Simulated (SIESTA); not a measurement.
**InHg under changes of volume**

One of the cells (24.831 Å³/atom); the others are scaled copies at fixed shape and fractional positions:

```
Hg In
1.0
     1.80789    1.04379    4.38619
    -1.80789    1.04379    4.38619
     0.00000   -2.08758    4.38619
Hg In
1 1
Cartesian
  0.0000 0.0000 0.0000
  0.0000 0.0000 6.5793
```

| Property | Result |
| --- | --- |
| Program | SIESTA 5.4.2 |
| Functional | PBE |
| Potentials or basis | PseudoDojo 0.4 standard (PBE files) |
| Basis | DZP (energy shift 0.002 Ry; radii capped at 9.5 bohr) |
| Grid cutoff | 800 Ry |
| Energy shift | 0.002 Ry |
| k mesh | 9 × 9 × 9 |
| Occupations | fermi-dirac, width 0.05 eV |
| Spin | no spin polarisation |

```tsv
volume (Å³/atom)	energy over the lowest point (meV/atom)	pressure (GPa)
22.883	?	?
23.370	50.65	6.4
23.857	33.37	5.0
24.831	10.62	2.7
25.318	3.96	1.7
25.805	0.00	0.9
```

Problem. What does the run at 22.883 Å³/atom give?

Solution. Energy over the lowest point 72.52 meV/atom; pressure 8.0 GPa.

Worked out: A Birch-Murnaghan fit of order 3 (a polynomial in V^(-2/3)) to the other rows has its minimum at 26.50 Å³/atom, just outside them, with B0 = V·E''(V) = 31 GPa (rough, since the energies scatter) at fixed shape and positions, which overstates the stiffness. It gives 72.66 meV/atom at 22.883 Å³/atom, against the run's 72.52, and -dE/dV = 8.1 GPa, against 8.0.

Energies are extrapolated to zero smearing.

Caveats: semicore shells carry a single zeta, which can move pressures by several GPa and volumes by a few percent; the basis of atomic orbitals isn't converged, which shifts pressures, moduli and gaps.

Run times: 6 timed runs behind this (PBE single point; inputs of 2 atoms) took 2.2 to 2.8 min of wall time each (median 2.5 min), on one thread of Arm Neoverse V1. Launch command of the longest: `siesta InHg.fdf > InHg.out 2>&1`. The hosts were shared with other jobs.
